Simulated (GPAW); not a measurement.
Here is a GPAW 26.7.0 calculation.

run.py

```python
from ase import Atoms
from ase.calculators.mixing import SumCalculator
from ase.filters import FrechetCellFilter
from ase.io import write
from ase.optimize import BFGS
from dftd3.ase import DFTD3
from gpaw import GPAW, PW, setup_paths

setup_paths.insert(0, '.')

atoms = Atoms(['C', 'C'],
              cell=[[2.1273203072, -1.22828244, 0.0],
                    [2.1273203072, 1.22828244, 0.0],
                    [-1.3790696309, 0.0, 3.5028300786]],
              scaled_positions=[[0.16664447, 0.16664447, 0.99990696],
                                [0.83335553, 0.83335553, 0.00009304]],
              pbc=True)

calc = GPAW(mode=PW(800),
            xc='PBEsol',
            kpts={'size': (9, 9, 6), 'gamma': True},
            occupations={'name': 'fermi-dirac', 'width': 0.05},
            nbands=11,
            convergence={'density': 1e-05, 'forces': 0.0001},
            maxiter=150,
            txt='gpaw.txt')
atoms.calc = SumCalculator([calc, DFTD3(method='pbesol', damping='d3bj')])
opt = BFGS(FrechetCellFilter(atoms), trajectory='relax.traj', logfile='-')
done = opt.run(fmax=0.02, steps=60)
calc.write('gs.gpw')
write('result.traj', atoms)
print('Converged:', done)
print('Cell:', atoms.cell.cellpar().round(4))
print('Volume:', round(atoms.get_volume(), 4))
print(atoms.get_scaled_positions().round(5))
```

Potentials or basis: PAW data sets generated in the run's folder for this functional, pw.

The run is started by

```console
$ gpaw-setup -f PBEsol C
$ OMP_NUM_THREADS=1 python run.py
```

**Question.** What does it give for the relaxed volume?

**Answer.** 8.40 Å³/atom.

**Question.** What does it give for the band gap on the k mesh?

**Answer.** 0.82 eV, indirect (least direct gap 0.84 eV).

**Question.** What does it give for the dispersion energy per atom?

**Answer.** -0.115 eV.

**Question.** Estimate the relaxed cell.

**Answer.** a = 2.459 Å, b = 2.459 Å, c = 3.499 Å, α = 110.14°, β = 110.14°, γ = 59.99°.

Forces on the atoms (eV/Å):
```
C    0.013  0.000  0.014
C   -0.013  0.000 -0.014
```

Caveat: the real-space grid changes only in steps as the cell moves; an odd mesh through Γ misses points on the zone boundary, where band edges often lie.

The PBEsol+D3(BJ) cell relaxation behind this (2 atoms in its input) took 3.3 min (wall time) on one thread of Arm Neoverse V1. The host was shared with other jobs.
